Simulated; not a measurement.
This Cu2O structure is the end of a relaxation. The cell was found from a structure generator's guess, not taken from experiment.

The calculation used an electronic-structure code, DFT PBE, scalar-relativistic, plane waves, PAW. Cutoff 420 eV, Γ-centred mesh, Gaussian smearing, no spin polarisation.

```
Cu O
1.0
     1.35437   -2.53417    0.00000
     1.35437    2.53417    0.00000
     0.00000    0.00000    5.22583
Cu O
2 1
Direct
  0.00000 0.00000 0.26868
  0.00000 0.00000 0.73132
  0.50000 0.50000 0.00000
```

Formation energies are uncorrected and refer to the elements' standard structures at the same level (O₂ as a molecule).

Question: Find its symmetry and describe it.

Answer: Cmmm (No. 65). Conventional cell: a = 2.709 Å, b = 5.068 Å, c = 5.226 Å. Around Cu lie 2 O at 1.95 Å, 1 Cu at 2.42 Å and 7 Cu at 2.71–2.87 Å; around O lie 4 Cu at 1.95 Å.

Question: How far does it lie from the elements in energy?

Answer: +0.06 eV/atom. A positive value: parting into the elements would lower its energy.

Question: Is it a metal?

Answer: Yes, bands cross the Fermi level on the 18×18×10 mesh.

The last run used an 18×18×10 mesh (in the run's order of axes) for its 3-atom cell and Gaussian smearing of 0.10 eV. No Hubbard U is applied to the 3d shell of Cu. A structure relaxed within its symmetry needn't be a true minimum. Another cell of Cu2O relaxed alike, in Pn-3m (a cell as deposited in COD), lies 0.45 eV/atom lower, so this cell isn't the stable form at this level.

Wall times, where recorded: PBE single point (3 atoms), 17 s; PBE cell relaxation (3 runs, 3 to 6 atoms), 59 s to 3.9 min each. They ran on one thread of Arm Neoverse V2. Launch command: `dft run input.yaml --threads 1 --pin off --max-ram 2560MiB --backend cpu --events-out ev --progress --plain --runs-dir out`. The times give a sense of scale, and aren't a controlled comparison. The hosts were shared with other jobs. The program was a development build.
